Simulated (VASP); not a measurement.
**RuW under changes of volume**

One of the cells (14.809 Å³/atom); the others are scaled copies at fixed shape and fractional positions:

```
W Ru
1.0
     2.77653    0.00000    0.00000
    -1.38826    2.40454    0.00000
     0.00000    0.00000    4.43630
W Ru
1 1
Direct
  0.66667 0.33333 0.00000
  0.00000 0.00000 0.50000
```

The cell comes from a database or a generator and needn't be the stable form of this composition.

```yaml
Program: VASP 6.6.1
Functional: r2SCAN
Potentials_or_basis: VASP PAW PBE potentials, release 64 (W_sv, Ru_pv)
Cutoff: 520 eV
k_mesh: 10 × 10 × 6
Occupations: fermi-dirac, width 0.05 eV
Spin: no spin polarisation
```

```tsv
volume (Å³/atom)	energy over the lowest point (meV/atom)	pressure (GPa)
14.217	?	?
14.513	6.23	6.7
14.809	0.00	-0.1
15.105	5.61	-6.1
15.401	21.80	-11.5
```

Question: What does the run at 14.217 Å³/atom give?

Answer: Energy over the lowest point 25.59 meV/atom; pressure 14.2 GPa.

Worked out: A Birch-Murnaghan fit of order 2 (a polynomial in V^(-2/3)) to the other rows has its minimum at 14.81 Å³/atom with B0 = V·E''(V) = 318 GPa at fixed shape and positions, which overstates the stiffness. It gives 25.43 meV/atom at 14.217 Å³/atom, against the run's 25.59, and -dE/dV = 14.2 GPa, against 14.2.

Energies are extrapolated to zero smearing.

Caveats: the PAW data sets were made with another functional, which shifts forces and pressure a little.

Timing: 5 timed runs behind this (r2SCAN equation of state; inputs of 2 atoms) needed 53 to 54 s of wall time each (median 54 s), on one MPI rank of Intel Xeon 6975P-C (Granite Rapids). Launch command: `mpirun -np 1 vasp_std > vasp.out`. The hosts were shared with other jobs.
